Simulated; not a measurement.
(100) slab cut from the bulk of TiRu, Pm-3m (No. 221); the slab's formula is TiRu:

```xyz
8
Lattice="3.0813 0.0000 0.0000 0.0000 3.0813 0.0000 0.0000 0.0000 25.7847" Properties=species:S:1:pos:R:3 pbc="T T T"
Ti    1.5407    1.5407    7.5000
Ru    0.0000    0.0000    9.0407
Ti    1.5407    1.5407   10.5813
Ru    0.0000    0.0000   12.1220
Ti    1.5407    1.5407   13.6627
Ru    0.0000    0.0000   15.2033
Ti    1.5407    1.5407   16.7440
Ru    0.0000    0.0000   18.2847
```

Method: DFT PBE, scalar-relativistic, plane waves, PAW. Plane waves to 420 eV, a k mesh through Γ of 11×11×1 on the computed 8-atom cell and Gaussian smearing (0.10 eV); no spin polarisation. The cell repeats along c with a dipole correction in the vacuum.

Task: What forces act on the atoms?

Result:
```csv
atom,Fx (eV/Å),Fy (eV/Å),Fz (eV/Å)
Ti1,0.000,0.000,0.930
Ru2,0.000,0.000,-1.027
Ti3,0.000,0.000,0.112
Ru4,0.000,0.000,-0.004
Ti5,0.000,0.000,0.175
Ru6,0.000,0.000,-0.301
Ti7,0.000,0.000,2.024
Ru8,0.000,0.000,-1.909
```

Wall time of the runs: PBE cell relaxation (2 atoms), 22 s on one thread of Intel Xeon Platinum 8259CL (Skylake/Cascade Lake); PBE single point (8 atoms), 66 s on one thread (processor not recorded). The times give a sense of scale, and aren't a controlled comparison. Some hosts were shared with other jobs. The program was a development build.
